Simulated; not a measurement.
The calculation used DFT PBE, scalar-relativistic, plane waves, PAW, and for the lanthanide a 4f-in-core norm-conserving potential. Settings: cutoff 770 eV, Γ-centred meshes spaced at most about 0.3 Å⁻¹, and about 0.25 Å⁻¹ or finer for metals (2π included), Gaussian smearing. No spin polarisation.

Each guess is relaxed in cell and atoms at zero pressure, on a coarse mesh first where it starts far from rest and then on a converged one. The steps can't lower the symmetry of the start, but it can rise. Energies are static (0 K, no zero-point motion).

Two unrelaxed guesses for ErZn:

A.

```
CELL_PARAMETERS angstrom
3.30559 0.00000 0.00000
-1.65280 2.86273 0.00000
0.00000 0.00000 5.21262
ATOMIC_POSITIONS crystal
Er 0.66667 0.33333 0.50000
Zn 0.33333 0.66667 0.00000
```

B.

```
CELL_PARAMETERS angstrom
0.00000 2.79294 2.79294
2.79294 0.00000 2.79294
2.79294 2.79294 0.00000
ATOMIC_POSITIONS crystal
Er 0.00000 0.00000 0.00000
Zn 0.50000 0.50000 0.50000
```

Question: Where do they end, and which end is lower?

Answer: A ends lower, by 10 meV/atom. A: P-6m2 at 24.7 Å³/atom → P-6m2 at 23.8 Å³/atom; B: Fm-3m at 21.8 Å³/atom → Fm-3m (rock salt type) at 25.0 Å³/atom. Counting all near atoms (those within 1.25 times the shortest distance at each site; a plus sign parts nearer from farther groups), the end of A has Er 6+6, Zn 6+6 and the end of B has Er 6, Zn 6. End of A. Conventional cell: a = 3.473 Å, c = 4.566 Å. Er is surrounded by 6 Zn at 3.04 Å and 6 Er at 3.47 Å; Zn is surrounded by 6 Er at 3.04 Å and 6 Zn at 3.47 Å. End of B. Conventional cell: a = 5.849 Å. Er has 6 Zn at 2.92 Å and 12 Er at 4.14 Å; around Zn lie 6 Er at 2.92 Å.

Ends held by symmetry can be saddle points. Neither end is the lowest form computed: that has the caesium chloride type, space group Pm-3m (No. 221), is reached from a Materials Project cell and lies 0.30 eV/atom below the better end. The k mesh leaves some 4 meV/atom of noise in the energy of each metallic cell. Some types were kept out of the candidates beforehand, so the set may lack a known form.

The lanthanide is trivalent by construction, without f bands, f moments or other valences.
